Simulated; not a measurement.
Structure from Materials Project entry mp-7753 (possibly hypothetical), not relaxed further.

MgPd3: DFT, r2SCAN, all-electron LAPW, scalar-relativistic.

Command: `dft run input.yaml --threads 1 --pin off --max-ram 3072MiB --backend cpu --events-out ev --progress --plain --runs-dir out` The run took about 140 s on 1 thread of a shared machine.

```yaml
crystal:
  lattice:
    - [3.93603295, 0.0, 0.0]
    - [0.0, 3.93603295, 0.0]
    - [0.0, 0.0, 3.93603295]
  atoms:
    - { symbol: Mg, position: [0.0, 0.0, 0.0] }
    - { symbol: Pd, position: [0.0, 0.5, 0.5] }
    - { symbol: Pd, position: [0.5, 0.5, 0.0] }
    - { symbol: Pd, position: [0.5, 0.0, 0.5] }
kpoints:
  mp_grid: { grid: [10, 10, 10] }
  band_path:
    path:
      - [0.0, 0.0, 0.0]
      - [0.0, 0.5, 0.0]
      - [0.5, 0.5, 0.0]
      - [0.0, 0.0, 0.0]
      - [0.5, 0.5, 0.5]
      - [0.0, 0.5, 0.0]
      - [0.5, 0.5, 0.5]
      - [0.5, 0.5, 0.0]
    npoints: 8
scf:
  occupations: { method: fermi_dirac, width: 0.03 }
hamiltonian:
  xc: r2scan
  pseudopotentials: { kind: all_electron, lapw: { basis_error: 0.001 } }
output:
  forces: true
  stress: true
  eigenvalues: true
  populations: true
  dos: { projected: true, de: 0.2, e_range: [-14, 8] }
```

Output:

```
Mg: projections on atomic orbitals take those of the free atom 1s2 2s2 2p6 3s2, of charge +0.00 (hamiltonian.pseudopotentials.projection_atoms)
Pd: projections on atomic orbitals take those of the free atom 1s2 2s2 2p6 3s2 3p6 3d10 4s2 4p6 4d10, of charge +0.00 (hamiltonian.pseudopotentials.projection_atoms)
LAPW: plane waves up to 8.259 Å⁻¹, error target 1.0e-3 eV per atom; small_component_spin mean_spin; Mg in spheres of 1.392 Å, 10 of its electrons in bands, Dirac shells []; Pd in spheres of 1.392 Å, 28 of its electrons in bands, Dirac shells []
Engine: dft
Pseudopotentials: kind: all_electron
Pseudopotential: Mg, LAPW, valence charge 10, Koelling and Harmon's equation, gaussian nucleus
Pseudopotential: Pd, LAPW, valence charge 28, Koelling and Harmon's equation, gaussian nucleus
Functional definition: r2SCAN
  parameter k0 = 0.174
  parameter k1 = 0.065
  parameter a1 = 4.9479
  exchange = r2scan_x(k0 = k0, k1 = k1, a1 = a1)
  correlation = r2scan_c
Crystal: 4 atoms, lattice volume = 60.978 Å³
Basis set: ecut = 259.9100066217276 eV, 587 PW (Γ), exchange–correlation at level 3
Bands: 57, of which v1, the nominal top of the filled ones, is band 47 counted from 1 (46 counted from 0)
Symmetry: 48 space group operations
Space group: Pm-3m (ITA 221), of the structure as read, at distance tolerance 3.9e-5 Å
k-points: 56 of 1000
Non-local potential: Mg, projectors of the file, none
Non-local potential: Pd, projectors of the file, none
Initial density: superposition of atomic densities (chi_scale 0.1, normalization cell, long waves kept (reshape's long-wave potential 0.00 eV rms))
Initial wavefunctions: plane waves of lowest kinetic energy (no species holds an atomic orbital)
Functional: x = r2scan, c = r2scan; τ floored in thin density (d = 2e-4 eV/Å³)
iter 1 solved again at ethr=1.97e-3 eV; its pass at ethr=1.00e-1 eV (dr2=1.85e0 eV) is discarded
SCF iter   1: F=—  HF=-417437.215497 eV  |F-HF|=—  |Δ(HF+E_count)|=         —  Δρ=4.84e-2  dr2=1.85e0  dr2_τ=7.11e0  ethr=1.97e-3  ⟨swp⟩=2.0  Hψ=20336  notcnv=0
preconditioner: auto → Kerker (q_TF=auto, 2.932 Å⁻¹)  [metal: Δε(μ)=0.028 eV  Ē_g=10.242 eV  σ=0.030 eV  W_gap=0.22  n_scr=26 (ndim 8)  ℏωp=26.9 eV  f_vac=0.000  D(μ)=4.54/eV (n_scr^D=56)]
SCF iter   2: F=—  HF=-417435.927435 eV  |F-HF|=—  |Δ(HF+E_count)|=    1.29e0  Δρ=1.65e-2  dr2=2.99e-1  dr2_τ=1.72e1  ethr=1.97e-3  ⟨swp⟩=3.0  Hψ=9197  notcnv=0
SCF iter   3: F=—  HF=-417434.662690 eV  |F-HF|=—  |Δ(HF+E_count)|=    1.26e0  Δρ=8.61e-3  dr2=3.61e-2  dr2_τ=2.49e-1  ethr=3.18e-4  ⟨swp⟩=3.0  Hψ=9969  notcnv=0
SCF iter   4: F=—  HF=-417434.720407 eV  |F-HF|=—  |Δ(HF+E_count)|=         —  Δρ=4.03e-3  dr2=9.42e-3  dr2_τ=2.90e-3  ethr=3.84e-5  ⟨swp⟩=3.0  Hψ=10020  notcnv=0
the basis was enlarged: its passes take 3.8 MiB over the memory plan, 1 of 1 planned eigensolver slots
SCF iter   5: F=—  HF=-417434.729927 eV  |F-HF|=—  |Δ(HF+E_count)|=   9.52e-3  Δρ=1.91e-3  dr2=2.40e-3  dr2_τ=2.01e-4  ethr=1.00e-5  ⟨swp⟩=3.0  Hψ=10050  notcnv=0
iter 6 solved again at ethr=5.70e-8 eV; its pass at ethr=2.55e-6 eV (dr2=5.35e-5 eV) is discarded
SCF iter   6: F=—  HF=-417434.732147 eV  |F-HF|=—  |Δ(HF+E_count)|=   2.22e-3  Δρ=3.23e-4  dr2=5.36e-5  dr2_τ=1.84e-4  ethr=5.70e-8  ⟨swp⟩=2.0  Hψ=16861  notcnv=0
SCF iter   7: F=—  HF=-417434.732226 eV  |F-HF|=—  |Δ(HF+E_count)|=   7.89e-5  Δρ=1.49e-4  dr2=9.25e-6  dr2_τ=4.10e-6  ethr=5.70e-8  ⟨swp⟩=3.0  Hψ=9603  notcnv=0
SCF iter   8: F=—  HF=-417434.732245 eV  |F-HF|=—  |Δ(HF+E_count)|=   1.98e-5  Δρ=5.91e-5  dr2=2.68e-6  dr2_τ=6.07e-6  ethr=9.84e-9  ⟨swp⟩=3.0  Hψ=10014  notcnv=0
SCF iter   9: F=—  HF=-417434.732248 eV  |F-HF|=—  |Δ(HF+E_count)|=   2.35e-6  Δρ=2.50e-5  dr2=6.63e-7  dr2_τ=5.97e-9  ethr=2.85e-9  ⟨swp⟩=3.0  Hψ=9915  notcnv=0
SCF iter  10: F=—  HF=-417434.732248 eV  |F-HF|=—  |Δ(HF+E_count)|=   3.99e-8  Δρ=7.26e-6  dr2=9.42e-8  dr2_τ=1.04e-7  ethr=7.05e-10  ⟨swp⟩=3.0  Hψ=9544  notcnv=0
SCF iter  11: F=—  HF=-417434.732248 eV  |F-HF|=—  |Δ(HF+E_count)|=   6.13e-8  Δρ=3.00e-6  dr2=5.82e-9  dr2_τ=4.97e-7  ethr=1.00e-10  ⟨swp⟩=2.0  Hψ=9153  notcnv=0
SCF iter  12: F=-417434.732248 eV  HF=-417434.732248 eV  |F-HF|=3.03e-9  |Δ(HF+E_count)|=   2.98e-8  Δρ=2.28e-6  dr2=8.15e-9  dr2_τ=6.35e-9  ethr=1.13e-11 (applied; sched 6.19e-12)  ⟨swp⟩=2.0  Hψ=9152  notcnv=0
SCF 1 converged in 12 iterations: F = -417434.732248 eV  dr2 = 8.15e-9
NSCF: frozen V_eff on 57 k-points
SCF converged after 12 iterations
Free energy (F): -417434.732248 eV
Harris-Foulkes:  -417434.732248 eV  (|F-HF|=3.03e-9)
Internal energy: -417434.723649 eV  (E = F + TS)
E sigma→0 (E₀):  -417434.727948 eV
Entropy (-TS):   -0.008599 eV (-2.150 meV/atom)
Fermi energy:    17.448620 eV
--- Per-component energies (eV) ---
  E_band       = -10116.030799
  E_kinetic    = 435383.968988
  E_xc         = -12283.990684
  E_electrostatic = -840534.701953  (all electrons and nuclei)
  E_smearing   = -0.008599  (= −TS)
  E_closure    = 0.000000  (closes the sum)
  Σ components = -417434.732248   (vs F -417434.732248, Δ=0.00e0)
  Basis errors (estimates in eV, not in F): energy 2.7e-4 per atom: plane waves 2.2e-4 (1.5e-4 summed), levels above the bands 8.0e-188, relativity 3.0e-7, radial functions 5.2e-5, core shells 5.1e-8; eigenvalues (radial functions only) 3.3e-6; not estimated: angular momenta, meshes, grids; target (lapw.basis_error) 1.0e-3; muffin-tin radii Mg 1.392 Å, Pd 1.392 Å
--- Forces (eV/Å), atoms counted from 1 ---
  atom   1  Mg    -0.00000000     0.00000000     0.00000000
  atom   2  Pd     0.00000000     0.00000000    -0.00000000
  atom   3  Pd    -0.00000000     0.00000000     0.00000000
  atom   4  Pd     0.00000000    -0.00000000     0.00000000
  max |Σ_I F_I| component: 3.53e-31 eV/Å
--- Stress (GPa, compression-positive) ---
       -0.466658       0.000000       0.000000
        0.000000      -0.466658       0.000000
        0.000000       0.000000      -0.466658
  P = ⅓ Tr σ = -0.4667 GPa (-4.667 kbar)
--- Band table (eV; the first three rows and the last of 56) ---
  k-point 0: bands = ["-309.7462", "-309.7462", "-309.7462", "-309.7461", "-309.7461", "-309.7461", "-309.7281", "-309.7281", "-309.7281", "-309.7281", "-309.7281", "-309.7281", "-309.7152", "-309.7152", "-309.7152", "-68.8663", "-68.8150", "-68.8150", "-60.6036", "-33.8863", "-33.8863", "-33.8863", "-33.7358", "-33.7358", "-33.7358", "-33.6200", "-33.6200", "-33.6200", "-25.7222", "-25.7222", "-25.7222", "10.0759", "12.1191", "13.0028", "13.0028", "13.0028", "13.0734", "13.0734", "15.5474", "15.5474", "15.5474", "16.6132", "16.6132", "17.2927", "17.7110", "17.7110", "17.7110", "20.2044", "20.2044", "20.2044", "25.9078", "25.9078", "27.6712", "29.8447", "29.8447", "29.8447", "31.1509"]
  k-point 1: bands = ["-309.7462", "-309.7462", "-309.7462", "-309.7461", "-309.7461", "-309.7461", "-309.7281", "-309.7281", "-309.7281", "-309.7281", "-309.7281", "-309.7281", "-309.7152", "-309.7152", "-309.7152", "-68.8651", "-68.8161", "-68.8150", "-60.6036", "-33.8826", "-33.8826", "-33.8803", "-33.7368", "-33.7368", "-33.7360", "-33.6266", "-33.6227", "-33.6227", "-25.7225", "-25.7223", "-25.7223", "10.1930", "12.1898", "13.0334", "13.0557", "13.0557", "13.0775", "13.1593", "15.5040", "15.5103", "15.5103", "16.5279", "16.6149", "17.2195", "17.4338", "17.4338", "17.7112", "19.6483", "20.5664", "20.5664", "25.8935", "26.2424", "27.9513", "29.6986", "29.7310", "29.7310", "30.6723"]
  k-point 2: bands = ["-309.7462", "-309.7462", "-309.7462", "-309.7461", "-309.7461", "-309.7461", "-309.7281", "-309.7281", "-309.7281", "-309.7281", "-309.7281", "-309.7281", "-309.7152", "-309.7152", "-309.7152", "-68.8619", "-68.8193", "-68.8150", "-60.6037", "-33.8722", "-33.8722", "-33.8628", "-33.7400", "-33.7400", "-33.7368", "-33.6457", "-33.6299", "-33.6299", "-25.7231", "-25.7224", "-25.7224", "10.5356", "12.3896", "13.0794", "13.1186", "13.2107", "13.2107", "13.4050", "15.3854", "15.4047", "15.4047", "16.2877", "16.6112", "16.8733", "16.8733", "17.0135", "17.7117", "18.4502", "21.3921", "21.3921", "25.8517", "26.5132", "28.8650", "28.8650", "28.8921", "29.5528", "29.7147"]
  k-point 55: bands = ["-309.7462", "-309.7462", "-309.7462", "-309.7461", "-309.7461", "-309.7461", "-309.7281", "-309.7281", "-309.7281", "-309.7281", "-309.7281", "-309.7281", "-309.7152", "-309.7152", "-309.7152", "-68.8319", "-68.8319", "-68.8319", "-60.6036", "-33.9536", "-33.8721", "-33.8721", "-33.8721", "-33.6449", "-33.6449", "-33.6449", "-33.6213", "-33.6213", "-25.7230", "-25.7230", "-25.7230", "11.9722", "12.8692", "12.8692", "12.8692", "14.5161", "14.5161", "14.5161", "15.5749", "15.5749", "15.5749", "15.9978", "15.9978", "17.3694", "17.3694", "17.3694", "17.6943", "17.6943", "17.6943", "18.7329", "23.1156", "23.1156", "23.1156", "24.1332", "34.7525", "34.7525", "34.7525"]
--- Löwdin populations: 4 sites ---
  site symbol       q [e]
     0     Mg     11.4671
     1     Pd     45.5898
     2     Pd     45.5898
     3     Pd     45.5898
  spilling = 0.011757 (of n_electrons = 150.000000)
```

populations.tsv:

```
# site	symbol	l	j	q
# orbitals = lowdin
# n_electrons = 150.000000
# spilling = 0.011757
# projection_atom_Mg: 1s2 2s2 2p6 3s2
# projection_atom_Pd: 1s2 2s2 2p6 3s2 3p6 3d10 4s2 4p6 4d10
0	Mg	0_1S	-	1.999981
0	Mg	0_2S	-	1.997988
0	Mg	0_3S	-	1.469520
0	Mg	1_2P	-	5.999618
1	Pd	0_1S	-	2.000000
1	Pd	0_2S	-	1.999993
1	Pd	0_3S	-	1.999910
1	Pd	0_4S	-	1.998666
1	Pd	1_2P	-	5.999998
1	Pd	1_3P	-	5.999964
1	Pd	1_4P	-	5.998676
1	Pd	2_3D	-	9.999977
1	Pd	2_4D	-	9.592596
2	Pd	0_1S	-	2.000000
2	Pd	0_2S	-	1.999993
2	Pd	0_3S	-	1.999910
2	Pd	0_4S	-	1.998666
2	Pd	1_2P	-	5.999998
2	Pd	1_3P	-	5.999964
2	Pd	1_4P	-	5.998676
2	Pd	2_3D	-	9.999977
2	Pd	2_4D	-	9.592596
3	Pd	0_1S	-	2.000000
3	Pd	0_2S	-	1.999993
3	Pd	0_3S	-	1.999910
3	Pd	0_4S	-	1.998666
3	Pd	1_2P	-	5.999998
3	Pd	1_3P	-	5.999964
3	Pd	1_4P	-	5.998676
3	Pd	2_3D	-	9.999977
3	Pd	2_4D	-	9.592596
```

Spin polarisation is left out, and whether a magnetic state lies lower isn't shown here.
